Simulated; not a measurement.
Structures of HfPt: which is lowest?

Plane-wave DFT with scalar-relativistic PAW potentials, cutoff 500 eV, Γ-centred meshes chosen by cell and gap, Gaussian smearing with energies taken to zero width. Every cell was relaxed (cell and atoms) in a run of its own, within the symmetry of its start. Functional: r2SCAN.

Relaxed structures (starts from databases or built by putting these elements on another compound's sites):
A. Pm-3m, 2 atoms in the computed cell, a = 3.315 Å; sites (symmetry × multiplicity) Hf m-3m × 1, Pt m-3m × 1; start: database
B. Cmcm, 4 atoms in the computed cell, a = 3.382 Å, b = 10.315 Å, c = 4.278 Å; sites (symmetry × multiplicity) Hf m2m × 4, Pt m2m × 4; start: built

Problem. Rank them by energy. Could pressure change the order?

Solution.
| structure | group | E − E(lowest) (meV/atom) | V (Å³/atom) | gap on mesh (eV) |
| --- | --- | --- | --- | --- |
| B | Cmcm | 0.0 | 18.66 | 0.00 |
| A | Pm-3m | 214 | 18.21 | 0.00 |

B is lowest, 214 meV/atom under A. The two lowest differ in volume by under 3 %, too little for a first-order estimate of what pressure does to that pair (other pairs aren't weighed here); with rigid cells even 3 % in favour of the higher one would need about 61 GPa. Other structures may lie lower than all of these, and vibrations aren't counted.

Spin-orbit coupling is left out, which matters for the bands of heavy elements.

Of two timed runs behind this (r2SCAN cell relaxation; inputs of 2 to 4 atoms), the shorter needed 30 s of wall time and the longer 12 min, on one thread of Intel Xeon at 2.7 GHz (where recorded). Launch command of the longer: `dft run input.yaml --threads 1 --pin off --max-ram 2560MiB --backend cpu --events-out ev --progress --plain --runs-dir out`. Some hosts were shared, so the times are rough. The program was a development build.
